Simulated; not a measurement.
## BaAlSi: energy from the work of forces and stress

```
Ba Al Si
1.0
     4.30761    0.00000    0.00000
    -2.15381    3.73050    0.00000
     0.00000    0.00000    5.22585
Ba Al Si
1 1 1
Direct
  0.00000 0.00000 0.00000
  0.66667 0.33333 0.50000
  0.33333 0.66667 0.50000
```

These are results of an electronic-structure code, DFT PBE, scalar-relativistic, plane waves, PAW, not measurements.

Plane waves to 420 eV, a k mesh through Γ of 12×12×8 on the computed 3-atom cell and Gaussian smearing (0.10 eV); no spin polarisation.

At the start the stress (GPa, compression positive, xx yy zz yz xz xy) is 0.14 0.14 -0.73 0.00 0.00 0.00 and all forces are under 0.005 eV/Å. Each variant moves atoms by u and then strains the cell by ε, so an atom ends at (r + u)(1 + ε); shears are tensor components, each standing twice in ε. The starting volume is 83.98 Å³.

Variant 1: strain (xx yy zz yz xz xy, %) -1.40 -1.40 -7.40 0.00 0.00 0.00. There the stress is 4.83 4.83 6.71 0.00 0.00 0.00 GPa.

Variant 2: strain (xx yy zz yz xz xy, %) -0.73 -0.73 5.27 0.00 0.00 0.00. There the stress is 0.34 0.34 -3.84 0.00 0.00 0.00 GPa.

Variant 3: no strain, moves (Å) Ba1 (0.096, -0.203, -0.014). There the stress is -0.23 0.62 -0.09 0.07 -0.03 0.25 GPa and the forces (eV/Å) are Ba1 (-0.21, 0.48, 0.05); Al2 (0.10, -0.29, -0.03); Si3 (0.11, -0.19, -0.02).

Variant 4: strain (xx yy zz yz xz xy, %) 0.57 0.57 6.57 0.00 0.00 0.00. There the stress is -1.55 -1.55 -4.71 0.00 0.00 0.00 GPa.

Question: Estimate each change of free energy from forces and stresses by the trapezoid rule along the path (r + tu)(1 + tε), t from 0 to 1, and compare with the computed change.

Answer: The derivative of the energy along the path is −F·u(1 + tε) for the atoms and −V σ(1 + tε)⁻¹ : ε for the cell, with F, σ and V taken at t (σ positive in compression; 1 eV/Å³ = 160.2 GPa). Averaging t = 0 and t = 1 gives, in meV per atom:
| variant | work on atoms | work on cell | sum | computed |
| --- | --- | --- | --- | --- |
| 1 | 0.0 | 48.7 | 48.7 | 45.1 |
| 2 | 0.0 | 21.4 | 21.4 | 22.0 |
| 3 | 19.6 | 0.0 | 19.6 | 19.8 |
| 4 | 0.0 | 33.1 | 33.1 | 34.8 |

The rule is exact for a quadratic energy surface and overshoots a term ct³ by c/2, so the difference between the last two columns measures the net anharmonic part along the path (terms of opposite sign can cancel, and the finite basis adds a little): 1 to 8 % here.

Cost: 5 timed runs behind this (PBE single point; inputs of 3 atoms) took 19 s to 2 min of wall time each (median 23 s), on one thread (processor not recorded). The program was a development build.
